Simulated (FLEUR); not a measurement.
# SnS (Fm-3m) in FLEUR: a series of runs

The runs below take SnS through single point, with PBEsol, HSE06.

Everything below comes from runs of FLEUR, more than one build. Logs are shortened: lines on timing, memory, paths and dates and some standing lists are left out, and cuts for length are marked.

### 1 The crystal as given

Symmetry: Fm-3m, No. 225, cubic system. The conventional cell has a = 5.800 Å, b = 5.800 Å, c = 5.800 Å, α = 90.00°, β = 90.00°, γ = 90.00°. Around Sn (site symmetry m-3m) lie 6 S at 2.90 Å. S (site symmetry m-3m) is surrounded by 6 Sn at 2.90 Å.

Measurements of this composition are mostly on another form, of space group No. 62.

### 2 Single point, PBEsol

Input file inp.xml:

```xml
<?xml version="1.0" encoding="UTF-8" standalone="no"?>
<fleurInput fleurInputVersion="0.39">
   <comment>
      SnS                                                                                                 
   </comment>
   <calculationSetup>
      <cutoffs Kmax="4.38" Gmax="13.6" GmaxXC="13.6" numbands="0"/>
      <scfLoop itmax="60" minDistance="0.00001" maxIterBroyd="15" imix="Anderson" alpha="0.05" precondParam="0.0" spinf="2.0" sdNocoIR="T"/>
      <coreElectrons ctail="T" frcor="F" kcrel="0" coretail_lmax="0"/>
      <xcFunctional name="PBEs" relativisticCorrections="F"/>
      <magnetism jspins="1"/>
      <soc l_soc="F" theta="0.0" phi="0.0" spav="F"/>
      <expertModes spex="0" secvar="F"/>
      <geometryOptimization l_f="F" forcealpha="1.0" forcemix="BFGS" epsdisp="0.00001" epsforce="0.00001"/>
      <ldaU l_linMix="F" mixParam="0.05" spinf="1.0"/>
   </calculationSetup>
   <cell>
      <bzIntegration valenceElectrons="28.0" mode="hist" fermiSmearingEnergy="0.00183747">
         <kPointListSelection listName="default-1"/>
         <!-- k-points included here -->
         <xi:include xmlns:xi="http://www.w3.org/2001/XInclude" href="kpts.xml"> </xi:include>
      </bzIntegration>
      <!-- symmetry operations included here -->
      <xi:include xmlns:xi="http://www.w3.org/2001/XInclude" href="sym.xml"> </xi:include>
      <bulkLattice scale="1.0">
         <bravaisMatrix>
            <row-1>    0.0000000000000000     5.4802057613399997     5.4802057613399997</row-1>
            <row-2>    5.4802057613399997     0.0000000000000000     5.4802057613399997</row-2>
            <row-3>    5.4802057613399997     5.4802057613399997     0.0000000000000000</row-3>
         </bravaisMatrix>
      </bulkLattice>
   </cell>
   <atomSpecies>
      <species name="Tin (Sn)" element="Sn" atomicNumber="50">
         <mtSphere radius="2.66" gridPoints="879" logIncrement="0.015"/>
         <atomicCutoffs lmax="10" lnonsphr="10"/>
         <electronConfig flipSpins="F">
            <coreConfig>(1s1/2) (2s1/2) (2p1/2) (2p3/2) (3s1/2) (3p1/2) (3p3/2) (3d3/2) (3d5/2)</coreConfig>
            <valenceConfig>(4s1/2) (4p1/2) (4p3/2) (5s1/2) (4d3/2) (4d5/2) (5p1/2) (5p3/2)</valenceConfig>
            <stateOccupation state="(5p1/2)" spinUp="0.333333" spinDown="0.333333"/>
            <stateOccupation state="(5p3/2)" spinUp="0.666667" spinDown="0.666667"/>
         </electronConfig>
         <energyParameters s="5" p="5" d="4" f="4"/>
         <lo type="SCLO" l="0" n="4" eDeriv="0"/>
         <lo type="SCLO" l="1" n="4" eDeriv="0"/>
         <lo type="SCLO" l="1" n="4" eDeriv="1"/>
         <lo type="SCLO" l="2" n="4" eDeriv="2"/>
         <lo type="SCLO" l="3" n="4" eDeriv="2"/>
      </species>
      <species name="Sulfur (S)" element="S" atomicNumber="16">
         <mtSphere radius="2.24" gridPoints="763" logIncrement="0.015"/>
         <atomicCutoffs lmax="9" lnonsphr="9"/>
         <electronConfig flipSpins="F">
            <coreConfig>(1s1/2) (2s1/2) (2p1/2) (2p3/2)</coreConfig>
            <valenceConfig>(3s1/2) (3p1/2) (3p3/2)</valenceConfig>
            <stateOccupation state="(3p1/2)" spinUp="0.666667" spinDown="0.666667"/>
            <stateOccupation state="(3p3/2)" spinUp="1.333333" spinDown="1.333333"/>
         </electronConfig>
         <energyParameters s="3" p="3" d="3" f="4"/>
         <lo type="SCLO" l="0" n="3" eDeriv="2"/>
         <lo type="SCLO" l="1" n="3" eDeriv="2"/>
         <lo type="SCLO" l="2" n="3" eDeriv="2"/>
         <lo type="SCLO" l="3" n="4" eDeriv="2"/>
      </species>
   </atomSpecies>
   <atomGroups>
      <atomGroup species="Tin (Sn)">
         <relPos label="                   1">1.000/2.000 1.000/2.000 1.000/2.000</relPos>
         <force calculate="T" relaxXYZ="TTT"/>
      </atomGroup>
      <atomGroup species="Sulfur (S)">
         <relPos label="                   2">.0000000000 .0000000000 .0000000000</relPos>
         <force calculate="T" relaxXYZ="TTT"/>
      </atomGroup>
   </atomGroups>
   <output dos="F" band="F" slice="F">
      <checks vchk="F" cdinf="F"/>
      <bandDOS minEnergy="-.5*Htr" maxEnergy="0.5*Htr" sigma="0.015" storeEVData="T"/>
      <vacuumDOS vacdos="F" integ="F" star="F" nstars="0" locx1="0.0" locy1="0.0" locx2="0.0" locy2="0.0" nstm="0" tworkf="0.0"/>
      <unfoldingBand unfoldBand="F" supercellX="1" supercellY="1" supercellZ="1"/>
      <plotting iplot="0" polar="F">
         <plot TwoD="T" vec1="  1.0  0.0  0.0" vec2="  0.0  1.0  0.0" vec3="  0.0  0.0  1.0" zero="  0.0  0.0  0.0" file="plot"/>
      </plotting>
      <chargeDensitySlicing numkpt="0" minEigenval="0.0" maxEigenval="0.0" nnne="0" pallst="F"/>
      <specialOutput eonly="F"/>
      <moessbauerParams electricFieldGradient="T" isomerShift="T" coreHyperfine="T" valenceHyperfine="T"/>
      <magneticCircularDichroism mcd="F" energyLo="-10.0" energyUp="0.0"/>
   </output>
  <!-- We include the file relax.xml here to enable relaxations (see documentation) -->
  <xi:include xmlns:xi="http://www.w3.org/2001/XInclude" href="relax.xml"> <xi:fallback/> </xi:include>
</fleurInput>
```

Input file crystal.txt:

```
SnS
&input cartesian=F /
0.0000000000  2.9000000000  2.9000000000
2.9000000000  0.0000000000  2.9000000000
2.9000000000  2.9000000000  0.0000000000
1.8897261246
1.0 1.0 1.0

2
50 0.5000000000  0.5000000000  0.5000000000
16 0.0000000000  0.0000000000  0.0000000000

&kpt div1=8 div2=8 div3=8 gamma=T /
```

Potentials or basis: all-electron, FLAPW.

The run is started by

```console
$ inpgen -f crystal.txt -profile fastHighL
$ # inp.xml edited to the form shown
$ fleur_MPI
```

The program printed:

```text
Welcome to FLEUR        (www.flapw.de)
      MaX-Release 8.1          (www.max-centre.eu)

 ========== k-point set info ==========
 Selected k-point list: default-1
 k-point list type: mesh
 8 x 8 x 8
 Number of k points: 29

 ------------Calculation Setup---------------------------
 Number of MPI-tasks      :            1
 Number of PE/node        :            1
 Number of OMP-threads    :            1
 Most efficient MPI parallelization for:
           1          29
 Additional eigenvalue parallelization possible
 Number of basis functions:          559
 Approximate size of matrices (H+S) per k-point:         0.005 GB
 --------------------------------------------------------
 Iteration:     1   Distance:       6.28525088 me/bohr^3
 Iteration:     2   Distance:       5.54644623 me/bohr^3
 Iteration:     3   Distance:       2.47795261 me/bohr^3
 Iteration:     4   Distance:       1.38166158 me/bohr^3
 Iteration:     5   Distance:       0.48481139 me/bohr^3
 Iteration:     6   Distance:       0.14887054 me/bohr^3
 Iteration:     7   Distance:       0.12533501 me/bohr^3
 Iteration:     8   Distance:       0.01791041 me/bohr^3
 Iteration:     9   Distance:       0.00335688 me/bohr^3
 Iteration:    10   Distance:       0.00283597 me/bohr^3
 Iteration:    11   Distance:       0.00021853 me/bohr^3
 Iteration:    12   Distance:       0.00021647 me/bohr^3
 Iteration:    13   Distance:       0.00002106 me/bohr^3
 Iteration:    14   Distance:       0.00000128 me/bohr^3

 ********************************************************************
 Run finished successfully
 Stop message:
   all done
 ********************************************************************
```

out.xml (last iteration):

```text
<iteration numberForCurrentRun="   14" overallNumber="   14">
         <energyParameters units="Htr">
            <atomicEP atomType="1" spin="1" branch="5s" branchLowest="-4.51" branchHighest="0.64" value="-0.0232593834"/>
            <atomicEP atomType="1" spin="1" branch="5p" branchLowest="-2.88" branchHighest="1.25" value="0.2021570545"/>
            <atomicEP atomType="1" spin="1" branch="4d" branchLowest="-16.97" branchHighest="-0.51" value="-0.5281269613"/>
            <atomicEP atomType="1" spin="1" branch="4f" branchLowest="-9.99" branchHighest="1.77" value="0.5596772265"/>
            <loAtomicEP atomType="1" spin="1" branch="4s" branchLowest="-30.61" branchHighest="-4.51" value="-4.5066793686"/>
            <loAtomicEP atomType="1" spin="1" branch="4p" branchLowest="-25.24" branchHighest="-2.88" value="-2.8917519659"/>
            <loAtomicEP atomType="1" spin="1" branch="4p" branchLowest="-25.24" branchHighest="-2.88" value="-2.8917519659"/>
            <loAtomicEP atomType="1" spin="1" branch="4d" branchLowest="-16.97" branchHighest="-0.51" value="-0.5408765450"/>
            <loAtomicEP atomType="1" spin="1" branch="4f" branchLowest="-9.99" branchHighest="1.77" value="0.5596789494"/>
            <atomicEP atomType="2" spin="1" branch="3s" branchLowest="-7.30" branchHighest="0.31" value="-0.2296477492"/>
            <atomicEP atomType="2" spin="1" branch="3p" branchLowest="-5.28" branchHighest="0.86" value="0.0983418102"/>
            <atomicEP atomType="2" spin="1" branch="3d" branchLowest="-9.99" branchHighest="1.57" value="0.3870628617"/>
            <atomicEP atomType="2" spin="1" branch="4f" branchLowest="-9.99" branchHighest="3.70" value="0.5629553189"/>
            <loAtomicEP atomType="2" spin="1" branch="3s" branchLowest="-7.30" branchHighest="0.31" value="-0.2296477492"/>
            <loAtomicEP atomType="2" spin="1" branch="3p" branchLowest="-5.28" branchHighest="0.86" value="0.0976515994"/>
            <loAtomicEP atomType="2" spin="1" branch="3d" branchLowest="-9.99" branchHighest="1.57" value="0.3870594077"/>
            <loAtomicEP atomType="2" spin="1" branch="4f" branchLowest="-9.99" branchHighest="3.70" value="0.5629578971"/>
         </energyParameters>
         <eigenvalues>
            <eigenvaluesAt spin="1" ikpt="1" k_x="0.00000000" k_y="0.00000000" k_z="0.00000000">
                      -4.5066783988       -2.8832467947       -2.8832467947       -2.8832467947       -0.5432885894
                      -0.5432885894       -0.5432885894       -0.5430696658       -0.5430696658       -0.2656849767
                       0.0707537493        0.1540823393        0.1540823393        0.1540823393        0.4249077769
                       0.4249077769        0.4249077769        0.4646407053        0.4646407053        0.4646407053
                       0.5471012726        0.5471012726
            </eigenvaluesAt>
            <eigenvaluesAt spin="1" ikpt="2" k_x="0.00000000" k_y="0.00000000" k_z="0.12500000">
                      -4.5066783903       -2.8832472745       -2.8832469001       -2.8832469001       -0.5432697510
                      -0.5432446618       -0.5432446618       -0.5430664949       -0.5430664949       -0.2609998541
                       0.0443135603        0.1547507606        0.1547507606        0.1759664790        0.3843715550
                       0.3923687465        0.3923687465        0.4704405007        0.4797689934        0.4797689934
                       0.5890325690        0.5890325690
            </eigenvaluesAt>
            <eigenvaluesAt spin="1" ikpt="3" k_x="0.00000000" k_y="0.00000000" k_z="0.25000000">
                      -4.5066783661       -2.8832483605       -2.8832471014       -2.8832471014       -0.5433346868
                      -0.5433346868       -0.5432248896       -0.5428599620       -0.5428599620       -0.2482029194
                      -0.0010054579        0.1569756772        0.1569756772        0.2083491406        0.3315859011
                       0.3461004864        0.3461004864        0.4810993502        0.5152724905        0.5152724905
[... 25 lines left out ...]
            <state n="2" l="1" j="1.5" energy="-141.2982075371" weight="2.0000000000"/>
            <state n="3" l="0" j="0.5" energy="-30.6089448496" weight="1.0000000000"/>
            <state n="3" l="1" j="0.5" energy="-26.3132426775" weight="1.0000000000"/>
            <state n="3" l="1" j="1.5" energy="-24.7667102248" weight="2.0000000000"/>
            <state n="3" l="2" j="1.5" energy="-17.1682886104" weight="2.0000000000"/>
            <state n="3" l="2" j="2.5" energy="-16.8489066202" weight="3.0000000000"/>
         </coreStates>
         <coreStates atomType="     2" atomicNumber=" 16" spin="1" kinEnergy="    386.8610992046" eigValSum="   -221.8739990462" lostElectrons=" 0.000054">
            <state n="1" l="0" j="0.5" energy="-87.7896721426" weight="1.0000000000"/>
            <state n="2" l="0" j="0.5" energy="-7.3009489333" weight="1.0000000000"/>
            <state n="2" l="1" j="0.5" energy="-5.3129805099" weight="1.0000000000"/>
            <state n="2" l="1" j="1.5" energy="-5.2666989686" weight="2.0000000000"/>
         </coreStates>
         <allElectronCharges>
            <spinDependentCharge spin="1" total="66.0000000" interstitial="3.3716300" mtSpheres="62.6283700"/>
            <totalCharge value="65.9999999973"/>
         </allElectronCharges>
         <moessbauerParams unitsHFF="kG" unitsIS="e/bohr^3" unitsEFG="Htr/bohr^2">
            <coreIsomerShift atomType="1" isTotal="193344.88589">
               <shell n="1" l="0" isomerShift="169102.90047"/>
               <shell n="2" l="0" isomerShift="19816.48551"/>
               <shell n="2" l="1" isomerShift="477.18562"/>
               <shell n="3" l="0" isomerShift="3848.22273"/>
               <shell n="3" l="1" isomerShift="100.09154"/>
               <shell n="3" l="2" isomerShift="0.00002"/>
            </coreIsomerShift>
            <coreIsomerShift atomType="2" isTotal="2922.41089">
               <shell n="1" l="0" isomerShift="2715.07970"/>
               <shell n="2" l="0" isomerShift="206.97162"/>
               <shell n="2" l="1" isomerShift="0.35957"/>
            </coreIsomerShift>
            <isomerShift atomType="1" nucleusRadius="0.0001161" averageDensity="194208.32333"/>
            <isomerShift atomType="2" nucleusRadius="0.0000750" averageDensity="2941.89421"/>
            <electricFieldGradient atomType="1" VXX="0.00000" VYY="0.00000" VZZ="0.00000" asymParam="0.00000">
            </electricFieldGradient>
            <electricFieldGradient atomType="2" VXX="0.00000" VYY="0.00000" VZZ="0.00000" asymParam="0.00000">
            </electricFieldGradient>
         </moessbauerParams>
         <totalEnergy                                    value="    -6574.9500553842" units="Htr">
            <sumOfEigenvalues                            value="    -3950.5606680271">
               <coreElectrons value="-3919.1817359597"/>
               <valenceElectrons value="-31.3789320673"/>
            </sumOfEigenvalues>
            <densityCoulombPotentialIntegral value="-10606.3768097666"/>
            <densityEffectivePotentialIntegral value="-10852.7308298932"/>
            <chargeDenXCDenIntegral value="-187.5498961640"/>
            <FockExchangeEnergyValence value="0.0000000000"/>
            <FockExchangeEnergyCore value="0.0000000000"/>
            <atomTypeDependentContributions atomType="1">
               <electronNucleiInteractionDifferentMTs value="7483.7303011814"/>
               <MadelungTerm value="-23.5163196125"/>
            </atomTypeDependentContributions>
            <atomTypeDependentContributions atomType="2">
               <electronNucleiInteractionDifferentMTs value="472.0030169794"/>
               <MadelungTerm value="-7.1322784298"/>
            </atomTypeDependentContributions>
            <tkbTimesEntropy value="0.0000014317"/>
            <freeEnergy value="-6574.9500568158"/>
            <extrapolationTo0K value="-6574.9500561000"/>
         </totalEnergy>
         <densityConvergence units="me/bohr^3">
            <chargeDensity spin="1" distance="0.0000012813"/>
         </densityConvergence>
      </iteration>
```

Run time: 32 s. Hardware: 1 thread of Intel Xeon 6975P-C (Granite Rapids), shared host; peak memory 0.07 GiB.

Results:

```yaml
Free_energy: -178913.5055 eV
Band_gap_on_the_k_mesh: 0.66 eV, indirect (least direct gap 0.72 eV)
Valence_electrons_inside_the_program's_atomic_spheres: Sn 20.08; S 4.55 (radii Sn 2.66, S 2.24 bohr)
```

Core levels (eV from the Fermi level):
```csv
atom,levels
1 Sn,"1s1/2 -28976.5, 2s1/2 -4370.1, 2p1/2 -4082.4, 2p3/2 -3851.9, 3s1/2 -839.9, 3p1/2 -723.0, 3p3/2 -680.9, 3d3/2 -474.2, 3d5/2 -465.5"
2 S,"1s1/2 -2395.9, 2s1/2 -205.7, 2p1/2 -151.6, 2p3/2 -150.3"
```

Caveat: spin-orbit coupling is left out, which moves the levels of the heavy elements. A k mesh can miss the band edges.

### 3 Single point, HSE06

Changes to inp.xml since step 2:

```diff
@@ -6,7 +6,8 @@
    <calculationSetup>
-      <cutoffs Kmax="4.38" Gmax="13.6" GmaxXC="13.6" numbands="0"/>
-      <scfLoop itmax="60" minDistance="0.00001" maxIterBroyd="15" imix="Anderson" alpha="0.05" precondParam="0.0" spinf="2.0" sdNocoIR="T"/>
+      <cutoffs Kmax="4.24" Gmax="13.2" GmaxXC="13.2" numbands="42"/>
+      <scfLoop itmax="30" minDistance="0.0001" maxIterBroyd="15" imix="Anderson" alpha="0.05" precondParam="0.0" spinf="2.0"/>
       <coreElectrons ctail="T" frcor="F" kcrel="0" coretail_lmax="0"/>
-      <xcFunctional name="PBEs" relativisticCorrections="F"/>
+      <xcFunctional name="hse" relativisticCorrections="F"/>
       <magnetism jspins="1"/>
+      <prodBasis gcutm="3.0" bands="38" tolerance="0.0001" lexp="16" ewaldlambda="3"/>
       <soc l_soc="F" theta="0.0" phi="0.0" spav="F"/>
@@ -43,2 +44,3 @@
          <energyParameters s="5" p="5" d="4" f="4"/>
+         <prodBasis lcutm="4" lcutwf="10" select="4 0 4 2"/>
          <lo type="SCLO" l="0" n="4" eDeriv="0"/>
@@ -50,3 +52,3 @@
       <species name="Sulfur (S)" element="S" atomicNumber="16">
-         <mtSphere radius="2.24" gridPoints="763" logIncrement="0.015"/>
+         <mtSphere radius="2.31" gridPoints="763" logIncrement="0.015"/>
          <atomicCutoffs lmax="9" lnonsphr="9"/>
@@ -59,2 +61,3 @@
          <energyParameters s="3" p="3" d="3" f="4"/>
+         <prodBasis lcutm="4" lcutwf="9" select="4 0 4 2"/>
          <lo type="SCLO" l="0" n="3" eDeriv="2"/>
@@ -85,3 +88,2 @@
       <specialOutput eonly="F"/>
-      <moessbauerParams electricFieldGradient="T" isomerShift="T" coreHyperfine="T" valenceHyperfine="T"/>
       <magneticCircularDichroism mcd="F" energyLo="-10.0" energyUp="0.0"/>
```

Changes to crystal.txt since step 2:

```diff
@@ -12,2 +12,2 @@
 
-&kpt div1=8 div2=8 div3=8 gamma=T /
+&kpt div1=4 div2=4 div3=4 gamma=T /
```

Potentials or basis: all-electron, FLAPW.

The run is started by

```console
$ inpgen -f crystal.txt -profile fastHighL; OMP_NUM_THREADS=2 fleur -warn_only
```

Run time: 11 min. Hardware: 2 threads of AMD EPYC 7R13 (Zen 3), shared host; peak memory 0.25 GiB.

Results (log left out):

- Free energy: -179006.1694 eV
- Band gap on the k mesh: 0.54 eV, direct
- Valence electrons inside the program's atomic spheres: Sn 20.03; S 4.77 (radii Sn 2.66, S 2.31 bohr)

Levels at points of the mesh, in eV from the valence-band top:
| k point | band 10 | band 11 | band 12 | band 13 | band 14 | band 15 | band 16 | band 17 | band 18 | band 19 |
| --- | --- | --- | --- | --- | --- | --- | --- | --- | --- | --- |
| (0.00, 0.00, 0.00) | -16.00 | -5.47 | -3.34 | -3.34 | -3.34 | 5.34 | 5.34 | 5.34 | 6.30 | 6.30 |
| (0.00, 0.00, 0.50) | -14.80 | -9.49 | -3.13 | -3.13 | 0.00 | 0.54 | 1.61 | 1.61 | 8.78 | 10.67 |
| (0.00, 0.50, 0.50) | -14.43 | -6.92 | -6.62 | -4.85 | -4.85 | 3.16 | 6.03 | 6.03 | 6.09 | 10.89 |

Core levels (eV from the Fermi level):
```
atom                                                                                                                             levels
1 Sn  1s1/2 -28991.8, 2s1/2 -4372.2, 2p1/2 -4083.7, 2p3/2 -3853.0, 3s1/2 -840.6, 3p1/2 -723.5, 3p3/2 -681.3, 3d3/2 -474.3, 3d5/2 -465.6
 2 S                                                                            1s1/2 -2400.3, 2s1/2 -206.3, 2p1/2 -151.9, 2p3/2 -150.7
```

Caveat: the k mesh is coarse (spacing up to 0.47 Å⁻¹), so the values aren't converged, least of all with exact exchange; core states are solved in the semilocal potential; spin-orbit coupling is left out, which moves the levels of the heavy elements. A k mesh can miss the band edges.
